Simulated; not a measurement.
Mg (P6_3/mmc) under several functionals

**What was measured.**

From “Thermoelastic equation of state and melting of Mg metal at high pressure and high temperature”, 2019, arxiv:1909.00645, for a powder of Mg at 300 K: lattice constant a 3.209 ± 0.002 Å; lattice constant c 5.211 ± 0.003 Å.

Plane-wave DFT with scalar-relativistic PAW potentials. The same structure was relaxed (cell and atoms, symmetry kept) in separate runs at each level. No spin polarisation.

```tsv
level	cutoff (eV)	k mesh	V (Å³/atom)	a (Å)	c (Å)
PBE+D3(BJ)	420	15×15×8	21.693	3.150	5.049
PBEsol	420	15×15×8	22.495	3.189	5.107
r2SCAN	500	15×15×8	22.547	3.194	5.104
```

Question: Where does PBE (420 eV, k mesh 18×18×8) fall?

Answer: V (Å³/atom) 22.944, a (Å) 3.209, c (Å) 5.146. Its volume is the largest of the set. The usual order of volumes, PBEsol < PBE, holds here (22.495, 22.944 Å³/atom). As a rule PBEsol, built on the gradient expansion of slowly varying densities, lies between LDA and PBE; PBE's stronger gradient term for exchange weakens bonds. Adding D3 to PBE changes the volume by -5.4 %; the term is attractive, so it pulls cells in. In metals the pairwise form ignores screening by the conduction electrons and often pulls in too far. r2SCAN lies 1.7 % under PBE in volume.

For PBE: A measured lattice constant a of Mg is 3.209 Å (300 K; powder; quoted in “Thermoelastic equation of state and melting of Mg metal at high pressure and high temperature”, 2019, arxiv:1909.00645); the calculated 3.209 Å misses it by 0.0 %. A measured lattice constant c of Mg is 5.211 Å (300 K; powder; quoted in “Thermoelastic equation of state and melting of Mg metal at high pressure and high temperature”, 2019, arxiv:1909.00645); the calculated 5.146 Å misses it by -1.2 %. 2 values of this kind are on record (5.211 to 5.213 Å); this one was drawn at random, those with a stated uncertainty first. The calculations are for 0 K without zero-point motion, and in metals axial ratios are sensitive to mesh and smearing.

Wall times with 2 atoms in the input: PBEsol cell relaxation, 13 s on 2 threads; PBE+D3(BJ) cell relaxation, 13 s on 2 threads; PBE cell relaxation, 20 s on one thread; r2SCAN cell relaxation, 32 s on 2 threads. They ran on Arm Neoverse V2 (where recorded). This isn't a like-for-like benchmark. Some hosts were shared, so the times are rough. The program was a development build.
